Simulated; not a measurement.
Relaxing lithium (bcc)

These are results of DFT, r2SCAN, plane waves (500 eV) with PAW, scalar-relativistic, not measurements. The PAW files were generated under PBE, with cores re-solved for the functional.

k-point mesh 13×13×13, Fermi-Dirac smearing 0.1 eV, no spin polarisation. Cell and atoms relax.

Starting structure:

```yaml
crystal:
  lattice:
    - [-1.75465, 1.75465, 1.75465]
    - [1.75465, -1.75465, 1.75465]
    - [1.75465, 1.75465, -1.75465]
  atoms:
    - { symbol: Li, position: [0.0, 0.0, 0.0] }
hamiltonian:
  xc: r2scan
  pseudopotentials:
    kind: paw
    paw:
      Li: "pseudopotentials/Li.paw"
basis:
  ecutwfc: 500
  fft_grid_basis: typed
kpoints:
  mp_grid: { grid: [13, 13, 13], shift: [0, 0, 0] }
magnetization:
  spin_polarized: false
scf:
  occupations: { method: fermi_dirac, width: 0.1 }
relax:
  max_steps: 60
  f_tol: 0.01
  cell: {}
```

Question: What cell does the relaxation end in?

Answer: Im-3m with a = 3.476 Å; 21.00 Å³ per atom against 21.61 at the start (-2.8 %).

Question: How much energy does the relaxation gain?

Answer: 0.7 meV per atom.

Path of the relaxation (the plane waves are chosen anew near the end, which can shift the energy a little):

```csv
step,E − E(final) (meV/atom),V (Å³/atom),P (GPa),max force (eV/Å)
0,0.67,21.609,-0.35,0.000
1,0.22,21.354,-0.21,0.000
2,-0.01,20.997,0.01,0.000
3,0.00,20.997,0.01,0.000
```

Run time: the r2SCAN relaxation behind this took 11 s (wall time) on one thread (processor not recorded). The program was a development build.
